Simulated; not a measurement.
Input, command and steps of a relaxation.

```yaml
crystal:
  lattice:
    - [2.295, -5.3975, 0.0]
    - [2.295, 5.3975, 0.0]
    - [0.0, 0.0, 3.91]
  atoms:
    - { symbol: Ca, position: [0.64, 0.36, 0.25] }
    - { symbol: Ca, position: [0.36, 0.64, 0.75] }
    - { symbol: Si, position: [0.93, 0.07, 0.25] }
    - { symbol: Si, position: [0.07, 0.93, 0.75] }
basis:
  ecutwfc: 420
kpoints:
  mp_grid: { grid: [8, 8, 10] }
hamiltonian:
  xc: pbe
scf:
  occupations: { method: gaussian, width: 0.1 }
output:
  forces: true
  stress: true
  eigenvalues: true
relax:
  adjacent_minimum: "off"
  f_tol: 0.02
  max_steps: 70
  cell: { stress_tol: 0.1 }
```

```bash
dft run input.yaml --threads 2 --pin off --max-ram 5120MiB --backend cpu --events-out ev --progress --plain --runs-dir out
```

Level of theory: DFT PBE, scalar-relativistic, plane waves, PAW.

Of 4 frames 4 are shown, positions in Å and forces in eV/Å; the SCF threshold varies from step to step. Steps run on the plane waves of an earlier cell, with a Pulay correction in the pressure. The basis is chosen afresh for the last frame, the zero of the energies, and can be on the way; energy and pressure step there, also at an unchanged geometry.

```xyz
4
Lattice="2.2950 -5.3975 0.0000 2.2950 5.3975 0.0000 0.0000 0.0000 3.9100" Properties=species:S:1:pos:R:3:forces:R:3 pbc="T T T" step=1 free_energy_over_end_meV_per_atom=2.12 pressure_GPa=-1.06
Ca    2.2950   -1.5113    0.9775    0.0000    0.0850    0.0000
Ca    2.2950    1.5113    2.9325    0.0000   -0.0850    0.0000
Si    2.2950   -4.6418    0.9775    0.0000   -0.1400    0.0000
Si    2.2950    4.6418    2.9325    0.0000    0.1400    0.0000
4
Lattice="2.2697 -5.3667 0.0000 2.2697 5.3667 0.0000 0.0000 0.0000 3.9005" Properties=species:S:1:pos:R:3:forces:R:3 pbc="T T T" step=2 free_energy_over_end_meV_per_atom=0.04 pressure_GPa=0.01
Ca    2.2697   -1.4898    0.9751    0.0000   -0.0070    0.0000
Ca    2.2697    1.4898    2.9254    0.0000    0.0070    0.0000
Si    2.2697   -4.6194    0.9751    0.0000   -0.0560    0.0000
Si    2.2697    4.6194    2.9254    0.0000    0.0560    0.0000
4
Lattice="2.2698 -5.3711 0.0000 2.2698 5.3711 0.0000 0.0000 0.0000 3.9012" Properties=species:S:1:pos:R:3:forces:R:3 pbc="T T T" step=3 free_energy_over_end_meV_per_atom=-0.03 pressure_GPa=-0.02
Ca    2.2698   -1.4938    0.9753    0.0000    0.0020    0.0000
Ca    2.2698    1.4938    2.9259    0.0000   -0.0020    0.0000
Si    2.2698   -4.6291    0.9753    0.0000    0.0100    0.0000
Si    2.2698    4.6291    2.9259    0.0000   -0.0100    0.0000
4
Lattice="2.2698 -5.3711 0.0000 2.2698 5.3711 0.0000 0.0000 0.0000 3.9012" Properties=species:S:1:pos:R:3:forces:R:3 pbc="T T T" step=4 free_energy_over_end_meV_per_atom=0.00 pressure_GPa=-0.02
Ca    2.2698   -1.4938    0.9753    0.0000    0.0020    0.0000
Ca    2.2698    1.4938    2.9259    0.0000   -0.0020    0.0000
Si    2.2698   -4.6291    0.9753    0.0000    0.0100    0.0000
Si    2.2698    4.6291    2.9259    0.0000   -0.0100    0.0000
```

The run took 24 s on 2 threads of Intel(R) Xeon(R) Platinum 8375C CPU @ 2.90GHz (Ice Lake) (shared host), peak memory 0.56 GiB.